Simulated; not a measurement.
14N quadrupole couplings across 5 crystals

All values are calculated (DFT, PBE, plane waves and PAW, scalar-relativistic, 420 eV cutoff), not measured. Q = 20.44 mb (Pyykkö 2018), I = 1. The cells come from the COD and the Materials Project (computed, not necessarily observed phases), with the atoms relaxed (PBE, cell held). Calculated pressures reach 4 GPa in size in them. Spin–orbit coupling is left out, which moves gradients at and beside heavy atoms (Hf, Ta) by some per cent and at some sites by far more. At most two sites a crystal are listed; metals, magnetic cells and gradients under 0.03 × 10²¹ V/m² (0.12 where the gap is under 1 eV) that symmetry doesn't force to zero are left out, and those under about 0.1 are uncertain even in sign.

```tsv
crystal	space group	first shell of N	C_Q (MHz)	η
BN	P6_3/mmc	3 B at 1.44 Å	-0.113	0.00
Si3N4	P6_3/m	3 Si at 1.73 Å	-2.44	0.00
Si3N4	P6_3/m	3 Si at 1.74 Å	-2.47	0.08
Ge3N4	I-43d	3 Ge at 1.86 Å	-4.31	0.00
TaNO	P2_1/c	4 Ta at 2.06–2.17 Å	0.555	0.48
Hf3N4	I-43d	6 Hf at 2.21–2.44 Å	0.387	0.00
```

Run times: 5 timed runs behind this (inputs of 4 to 14 atoms) took 1.3 to 47 s of wall time each (median 14 s), on 4 threads of Arm Neoverse V1. Launch command: `dft run input.yaml --threads 4 --pin off --max-ram 8192MiB --backend cpu --events-out ev --progress --plain --runs-dir out`. The hosts were shared, and the program was a development build.
